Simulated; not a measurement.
# TiGa: how settings move the results

An exercise on one series of results from a longer session: the logs are not shown, and one member is left open.

Method: DFT r2SCAN, scalar-relativistic, plane waves, PAW.

1 further run of the same task is left out (it didn't finish).

**The system as given**

It takes space group P4/mmm (No. 123, tetragonal). The conventional cell has a = 2.796 Å, b = 2.796 Å, c = 3.953 Å, α = 90.00°, β = 90.00°, γ = 90.00°. Ti (site symmetry 4/mmm) is surrounded by 8 Ga at 2.80 Å and 4 Ti at 2.80 Å. Around Ga (site symmetry 4/mmm) lie 8 Ti at 2.80 Å and 4 Ga at 2.80 Å.

Structure file:

```cif
data_structure
_symmetry_space_group_name_H-M 'P 1'
_symmetry_Int_Tables_number 1
_cell_length_a 2.7960
_cell_length_b 2.7960
_cell_length_c 3.9529
_cell_angle_alpha 90.000
_cell_angle_beta 90.000
_cell_angle_gamma 90.000
_cell_volume 30.90
loop_
_atom_site_label
_atom_site_type_symbol
_atom_site_fract_x
_atom_site_fract_y
_atom_site_fract_z
_atom_site_occupancy
Ti1 Ti 0.50000 0.50000 0.50000 1
Ga1 Ga 0.00000 0.00000 0.00000 1
```

Source of the structure: the Materials Project (structure only). It is taken as it stands there.

Set-up of the first run:

Contents of input.yaml:

```yaml
crystal:
  lattice:
    - [2.7959607906, 0.0, 0.0]
    - [0.0, 2.7959607906, 0.0]
    - [0.0, 0.0, 3.95288802]
  atoms:
    - { symbol: Ti, position: [0.5, 0.5, 0.5] }
    - { symbol: Ga, position: [0.0, 0.0, 0.0] }
basis:
  ecutwfc: 500
kpoints:
  mp_grid: { grid: [6, 6, 4] }
hamiltonian:
  xc: r2scan
scf:
  occupations: { method: gaussian, width: 0.1 }
output:
  forces: true
  stress: true
  eigenvalues: true
```

Among the steps run: Probe: one point at the start; The base run; K-point mesh set to 1×1×1; K-point mesh set to 4×4×4; K-point mesh set to 6×6×6; K-point mesh: 8×8×6; K-point mesh set to 10×10×6; K-point mesh: 10×10×8; K-point mesh: 12×12×8; K-point mesh set to 16×16×12; K-point mesh set to 18×18×14; K-point mesh: 22×22×16.

One of the session's tables, all rows but one given; the rest of the session is left out.

It belongs to the step «The sweep of the k-point mesh side by side». 

| mesh | ΔE (meV/atom) | pressure (GPa) |
| --- | --- | --- |
| 1×1×1 | -1612 | 1.43 |
| 4×4×4 | 42.1 | 0.40 |
| 6×6×6 | -2.75 | 0.11 |
| 8×8×6 | 6.78 | 0.01 |
| 10×10×6 | ? | ? |
| 10×10×8 | -4.28 | -0.17 |
| 12×12×8 | -0.18 | -0.12 |
| 16×16×10 | -1.95 | -0.19 |
| 16×16×12 | -1.72 | -0.17 |
| 18×18×14 | -0.18 | -0.13 |
| 22×22×16 | 0.00 | -0.14 |

**Question.** Estimate the row for 10×10×6.

The run gave: ΔE (meV/atom): -3.71; pressure (GPa): -0.15. In the column «ΔE (meV/atom)» it lies between 10×10×8 (-4.28) and 6×6×6 (-2.75).

To keep in mind: The error changes sign along the series, since a k mesh isn't variational, and a metal needs dense meshes to resolve its Fermi surface.

Run times: 12 of the runs behind this (r2SCAN single point; inputs of 2 atoms) took 0.9 to 28 s of wall time each (median 3.7 s), on 2 threads (processor not recorded). The program was a development build.
